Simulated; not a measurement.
A plane-wave DFT run (scalar-relativistic PAW potentials unless the input names others): input and command.

```yaml
crystal:
  lattice:
    - [4.8277049966, 0.0, 0.0]
    - [0.0, 4.8277049966, 0.0]
    - [0.0, 0.0, 3.2379909407]
  atoms:
    - { symbol: Sn, position: [0.0, 0.0, 0.0] }
    - { symbol: Sn, position: [0.5, 0.5, 0.5] }
    - { symbol: O, position: [0.3251192713, 0.3251192713, -0.0478662658] }
    - { symbol: O, position: [0.1933949133, 0.8066050867, 0.5] }
    - { symbol: O, position: [0.6933949133, 0.6933949133, 0.0] }
    - { symbol: O, position: [0.8066050867, 0.1933949133, 0.5] }
basis:
  ecutwfc: 420
kpoints:
  mp_grid: { grid: [6, 6, 8] }
hamiltonian:
  xc: pbe
  pseudopotentials: { kind: nc }
scf:
  occupations: { method: gaussian, width: 0.05 }
  max_iter: 75
output:
  forces: true
  eigenvalues: true
  stress: true
magnetization:
  spin_polarized: true
  spin_orbit: true
```

```bash
dft run input.yaml --threads 1 --pin off --max-ram 2560MiB --backend cpu --events-out ev --progress --plain --runs-dir out
```

Task: What will the program do with this input?

Result: The program refuses it, because of spin-orbit coupling on scalar files and without noncollinear: true (magnetization: not typed → {"spin_polarized": true, "spin_orbit": true}; hamiltonian.pseudopotentials: not typed → {"kind": "nc"}). Without those keys it is accepted.

Abridged log:
```
Error: 2 input errors — fix all and re-run
  1. inconsistent input (magnetization.spin_orbit, magnetization.noncollinear): true requires noncollinear: true — spin–orbit coupling acts on 2-spinor wavefunctions; set both flags
  2. inconsistent input (magnetization.spin_orbit, hamiltonian.pseudopotentials.kind): true requires a fully-relativistic hamiltonian.pseudopotentials.kind (nc_fr or paw_fr), or kind: all_electron without datasets and paw, which then solves Dirac's equation on LAPW. paw_fr resolves this project's PAW files (source: dft) by j as it reads them
```